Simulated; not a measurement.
# MgO2 (Pa-3) by several functionals

All numbers come from an electronic-structure code. No spin polarisation and no zero-point or thermal motion.

Structure: MgO2 (Pa-3) from a database structure, at its r2SCAN minimum. The symmetry is Pa-3 (No. 205, cubic); a = 4.834 Å in the conventional setting, 9.41 Å³ an atom. Mg has 6 O at 2.08 Å; O has 1 O at 1.49 Å and 3 Mg at 2.08 Å.

Gaps on the r2SCAN cell, each the least over its mesh and the special points:
```csv
level,k mesh,gap (eV),kind,edges,least direct gap (eV)
r2SCAN,6×6×6,4.69,indirect,"Γ → (0.229, 0.234, 0.234)",4.82
HSE06,4×4×4,6.35,indirect,"Γ → (0.229, 0.234, 0.234)",6.49
PBE0,4×4×4,7.14,indirect,"Γ → (0.229, 0.234, 0.234)",7.27
```
Wave cutoffs: 420 eV, 500 eV (r2SCAN).
Points off the special ones are mesh points or PBE's searched band edges, reused at the other levels. PBE's own run along the path (4.03 eV) came before the search for the edges and missed one, so it isn't listed.

With HSE06 the valence top lies at Γ and the conduction bottom at k = (0.229, 0.234, 0.234), 6.35 eV higher; the smallest vertical gap, at Γ–X (0.80 of the way from Γ), is 6.49 eV.

Among these functionals the gap stays indirect.

r2SCAN (ground state on 4×4×4): The clamped-ion dielectric constant comes out as 2.85 in all directions. Born charges, averaged over directions: Mg +2.04, O -1.02 e. The program notes that the ground state's band table doesn't vouch for all the bands that the response reads.

On the PBEsol cell (a = 4.841 Å), with PBEsol: All optical modes at Γ are real, from 216 to 904 cm⁻¹ without the longitudinal term; this says nothing of other wave vectors. The long-range field leaves the highest mode where it is. The electronic dielectric tensor ε∞ is 3.05 in all directions. With the ions relaxed, ε⁰ is 6.6 in all directions. Born charges, averaged over directions: Mg +2.04, O -1.02 e. The program notes that the ground state's band table doesn't vouch for all the bands that the response reads.

Coordinates of k points refer to the reciprocal vectors of the primitive cell of the runs.

The meshes of the hybrids are coarse, so their gaps aren't converged to the digits shown.

Run times: 9 timed runs behind this needed 2.2 to 41 s of wall time each (median 10 s), on one NVIDIA H100 GPU, with 2 threads of AMD EPYC 7R13 (Zen 3). Among them: r2SCAN single point, 2.2 s; PBE band structure, 2.3 s; r2SCAN relaxation, 5.5 s; PBE relaxation, 13 s; HSE06 single point, 39 s; PBE0 single point, 41 s. This isn't a like-for-like benchmark. The hosts were shared, and the program was a development build.
